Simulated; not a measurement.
Crystal: NiPt.

```
Pt Ni
1.0
     1.35360    0.78150    4.22965
    -1.35360    0.78150    4.22965
     0.00000   -1.56300    4.22965
Pt Ni
1 1
Direct
  0.50000 0.50000 0.50000
  0.00000 0.00000 0.00000
```

The cell comes from a database or a generator and needn't be the stable form of this composition.

Alike in all runs: program unnamed; functional PBEsol; potentials or basis built-in PAW; cutoff 420 eV (not typed: the program's choice for these potentials); k mesh 10 × 10 × 10; occupations fermi-dirac, width 0.05 eV.

The same cell was started in several ways:

```csv
start,free energy over the lowest (meV/atom),net moment (μB),site or absolute moments (μB),gap
"collinear spin, ferromagnetic start of up to 1.5 μB; fixed moment 1.5",25.7,1.50,Pt +0.53; Ni +0.99,-
"collinear spin, ferromagnetic start of up to 0.5 μB; fixed moment 0.5",14.9,0.50,Pt +0.04; Ni +0.50,-
"collinear spin, ferromagnetic start of up to 0.2 μB; fixed moment 0.2",24.5,0.20,Pt +0.00; Ni +0.21,-
"collinear spin, ferromagnetic start of up to 2 μB; fixed moment 2",176.4,2.00,Pt +0.73; Ni +1.21,-
"collinear spin, ferromagnetic start of up to 0.8 μB; fixed moment 0.8",3.5,0.80,Pt +0.14; Ni +0.71,-
"collinear spin, program default start; fixed moment 0",26.6,0.00,-,-
"collinear spin, ferromagnetic start of up to 1.2 μB; fixed moment 1.2",2.3,1.20,Pt +0.35; Ni +0.88,-
"collinear spin, ferromagnetic start of up to 1 μB; fixed moment 1",0.0,1.00,Pt +0.23; Ni +0.80,-
```

All polarised runs hold their moment fixed, so the table maps the energy against it. A still lower state may exist.

Caveats: the total moment is fixed, so each spin has its own Fermi level.

Run times: 8 timed runs behind this (PBEsol single point; inputs of 2 atoms) needed 4.2 to 6.1 s of wall time each (median 5.2 s), on 2 threads of AMD EPYC 7R13 (Zen 3). Launch command: `dft run input.yaml --threads 2 --pin off --max-ram 5632MiB --backend cpu --events-out ev --progress --plain --runs-dir out`. The hosts were shared with other jobs. The program was a development build.
